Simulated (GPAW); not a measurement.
The system is TiSi.

```
Ti Si
1.0
     1.81618   -2.11762    0.00000
     1.81618    2.11762    0.00000
     0.00000    0.00000    3.80393
Ti Si
1 1
Direct
  0.50000 0.50000 0.00000
  0.00000 0.00000 0.50000
```

The cell comes from a database or a generator and needn't be the stable form of this composition.

```yaml
Program: GPAW 26.7.0
Task: relaxation of cell and atoms
Functional: PBEsol
Potentials_or_basis: PAW data sets generated in the run's folder for this functional
Cutoff: 600 eV
Basis: pw
k_mesh: 8 × 8 × 6
Occupations: fermi-dirac, width 0.05 eV
Spin: no spin polarisation
```

At the start: pressure -4.0 GPa; volume 14.63 Å³/atom.

Q: Where does the relaxation end?

A: Over 6 steps the energy falls by 8.6 meV/atom and the volume is 14.11 Å³/atom (-3.5 %); space group Cmmm (No. 65, to 0.05 Å).

The path:
```
step  energy change (eV)  largest force (eV/Å)  pressure (GPa)  volume (Å³)
   1              0.0000                0.0000           -3.97        29.26
   2             -0.0046                0.0000           -2.98        29.03
   3             -0.0106                0.0000            0.45        28.30
   4             -0.0113                0.0000            0.51        28.27
   5             -0.0168                0.0000            0.35        28.18
   6             -0.0171                0.0000            0.04        28.23
```

Final structure:
```
Ti Si
1.0
     1.81914   -2.03482    0.00000
     1.81914    2.03482    0.00000
     0.00000    0.00000    3.81271
Ti Si
1 1
Direct
  0.50000 0.50000 0.00000
  0.00000 0.00000 0.50000
```

Caveat: the real-space grid changes only in steps as the cell moves.

The PBEsol cell relaxation behind this (2 atoms in its input) needed 98 s on one thread of Arm Neoverse V2. The host was shared with other jobs, which can slow a run.
